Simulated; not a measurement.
Crystal: Ta2O5.

```xyz
7
Lattice="3.8414 0.0000 0.0000 0.0000 3.8627 0.0000 -1.8189 0.0000 6.5290" Properties=species:S:1:pos:R:3 pbc="T T T"
Ta    0.9667    0.0000    1.3625
Ta    1.0558    0.0000    5.1665
O     1.0112    0.0000    3.2645
O     2.8771    0.0000    0.8447
O    -0.8547    0.0000    5.6843
O     0.9311    1.9314    1.3167
O     1.0914    1.9314    5.2123
```

The cell comes from a database or a generator and needn't be the stable form of this composition.

- Program: an electronic-structure code
- Task: relaxation of cell and atoms
- Functional: r2SCAN
- Potentials or basis: built-in PAW
- Cutoff: 500 eV (not typed: the program's choice for these potentials)
- k mesh: 7 × 7 × 4
- Occupations: fermi-dirac, width 0.05 eV
- Spin: no spin polarisation
- Hubbard terms: Ta d U = 6.2 eV

At the start: volume 13.84 Å³/atom.

**Question.** Where does the relaxation end?

**Answer.** It ends after 7 steps and the volume is 14.00 Å³/atom (+1.1 %); space group Cmmm (No. 65, to 0.05 Å).

The path:
| step | energy change (eV) | largest force (eV/Å) | volume (Å³) |
| --- | --- | --- | --- |
| 1 | 0.0000 | 0.1907 | 96.88 |
| 2 | -0.0126 | 0.1220 | 98.05 |
| 3 | -0.0145 | 0.0615 | 98.04 |
| 4 | -0.0159 | 0.0157 | 97.99 |
| 5 | -0.0160 | 0.0127 | 97.98 |
| 6 | -0.0160 | 0.0005 | 97.98 |
| 7 | -0.0165 | 0.0005 | 97.98 |

Final structure:
```
CELL_PARAMETERS angstrom
3.87786 0.00000 -0.03064
0.00000 3.86799 0.00000
-1.88829 0.00000 6.54741
ATOMIC_POSITIONS crystal
Ta 0.35383 0.00000 0.20758
Ta 0.64617 0.00000 0.79242
O 0.50000 0.00000 0.50000
O 0.81397 0.00000 0.12787
O 0.18603 0.00000 0.87213
O 0.35061 0.50000 0.20105
O 0.64939 0.50000 0.79895
```

Caveat: the plane-wave basis is chosen anew once the cell has moved, so the energies of steps on either side of that aren't comparable; the PAW data sets come from PBE, with cores solved anew for the run's functional, which leaves a small shift of forces and pressure.

The r2SCAN+U cell relaxation behind this (7 atoms in its input) took 43 s of wall time on 4 threads of Arm Neoverse V2, with a peak memory of 0.89 GiB. Launch command: `dft run input.yaml --threads 4 --pin off --max-ram 11264MiB --backend cpu --events-out ev --progress --plain --runs-dir out`. The host was shared, so the time is rough. The program was a development build.
